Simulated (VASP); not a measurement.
**TiRu: equation of state with PBE**

The system is TiRu.

```
Ru Ti
1.0
     3.06700    0.00000    0.00000
     0.00000    3.06700    0.00000
     0.00000    0.00000    3.06700
Ru Ti
1 1
Direct
  0.00000 0.00000 0.00000
  0.50000 0.50000 0.50000
```

```yaml
Program: VASP 6.6.1
Task: equation of state
Functional: PBE
Potentials_or_basis: VASP PAW PBE potentials, release 64 (Ru_pv, Ti_sv)
Cutoff: 520 eV
k_mesh: 9 × 9 × 9
Occupations: fermi-dirac, width 0.05 eV
Spin: no spin polarisation
Further_INCAR_settings: ALGO = Normal; EDIFF = 1e-07; NBANDS = 20
```

```
Equilibrium volume                      : 14.63 Å³/atom
Bulk modulus                            : 215 GPa
Pressure derivative of the bulk modulus : 4.3
```

Energy against volume, from the lowest point:
```tsv
volume (Å³/atom)	energy (meV/atom)
13.559	60.03
13.848	30.73
14.136	11.63
14.425	1.68
14.713	0.00
15.002	5.76
15.290	18.17
```

All runs of the series together: 2.3 min on 1 thread of Intel(R) Xeon(R) Platinum 8488C (Sapphire Rapids) (shared host).

PBE usually gives volumes a little too large and moduli too small. Zero-point motion and thermal expansion aren't in these numbers.
